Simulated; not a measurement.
The cell is CsBrF6 (started from an entry of an open crystallographic database); cell and atoms were relaxed with r2SCAN. The symmetry is R-3 (No. 148, trigonal); a = 7.874 Å, c = 7.996 Å in the conventional setting, 17.89 Å³ an atom. Cs is surrounded by 12 F at 3.13–3.27 Å; Br is surrounded by 6 F at 1.88 Å; F is surrounded by 1 Br at 1.88 Å and 2 Cs at 3.13–3.27 Å.

```cif
data_structure
_symmetry_space_group_name_H-M 'R-3:H'
_symmetry_Int_Tables_number 148
_cell_length_a 7.8742
_cell_length_b 7.8742
_cell_length_c 7.9957
_cell_angle_alpha 90.000
_cell_angle_beta 90.000
_cell_angle_gamma 120.000
_cell_volume 429.34
loop_
_atom_site_label
_atom_site_type_symbol
_atom_site_symmetry_multiplicity
_atom_site_Wyckoff_symbol
_atom_site_fract_x
_atom_site_fract_y
_atom_site_fract_z
_atom_site_occupancy
Cs1 Cs 3 b 0.00000 0.00000 0.50000 1
Br1 Br 3 a 0.00000 0.00000 0.00000 1
F1 F 18 f 0.54741 0.82919 0.52878 1
```

4 runs of the program on this cell differ in the functional (and in the settings that go with it). Levels are in eV from each run's valence top; v1 is the last filled band, c1 the first empty one.

Run A, mean stress -1.0 GPa (compression positive):
```tsv
point	v4	v3	v2	v1	c1	c2
Γ	-2.46	-2.46	-2.26	-0.28	6.24	6.24
L	-2.31	-2.24	-2.19	0.00	6.02	6.08
T	-2.33	-2.25	-2.25	-0.08	6.22	6.28
```

Run B, mean stress -1.0 GPa (compression positive):
```tsv
point	v4	v3	v2	v1	c1	c2
Γ	-2.44	-2.44	-2.24	-0.28	5.48	5.48
L	-2.29	-2.22	-2.17	0.00	5.26	5.32
T	-2.31	-2.22	-2.22	-0.08	5.46	5.51
```

Run C, mean stress +2.9 GPa (compression positive):
```tsv
point	v4	v3	v2	v1	c1	c2
Γ	-1.54	-1.54	-1.34	-0.27	4.29	4.29
L	-1.41	-1.36	-1.28	0.00	4.10	4.15
T	-1.40	-1.33	-1.33	-0.07	4.27	4.33
```

Run D, mean stress 0.0 GPa (compression positive):
```tsv
point	v4	v3	v2	v1	c1	c2
Γ	-1.86	-1.86	-1.66	-0.26	4.52	4.52
L	-1.73	-1.68	-1.61	0.00	4.33	4.39
T	-1.73	-1.65	-1.65	-0.07	4.52	4.56
```

Problem. Match the runs to PBE, r2SCAN, HSE06, PBE0.

Solution. A is PBE0, B is HSE06, C is PBE, D is r2SCAN. In order of the gap: PBE 4.10, r2SCAN 4.33, HSE06 5.26, PBE0 6.02 eV. The stress vanishes for r2SCAN, which relaxed the cell.

No spin polarisation and no zero-point or thermal motion.

Spin-orbit coupling is left out.

The program warns that its thresholds are loose for a hybrid's stress.

The meshes of the hybrids are coarse, so their gaps aren't converged to the digits shown.

Wall-clock times with 8 atoms in the input: PBE band structure, 6.8 s on 2 threads; r2SCAN single point, 12 s on 2 threads; PBE relaxation, 30 s on 2 threads; PBE0 single point, 39 s on one NVIDIA H100 GPU, with 2 threads; HSE06 single point, 47 s on one NVIDIA H100 GPU, with 2 threads; r2SCAN relaxation, 53 s on 2 threads. They ran on 2 threads of AMD EPYC 7R13 (Zen 3), plus one NVIDIA H100 GPU for 2 of the runs. Launch command of the longest: `dft run input.yaml --threads 2 --pin off --max-ram 29491MiB --backend cpu --events-out ev --progress --plain --runs-dir out`. This isn't a like-for-like benchmark. The hosts were shared with other jobs. The program was a development build.
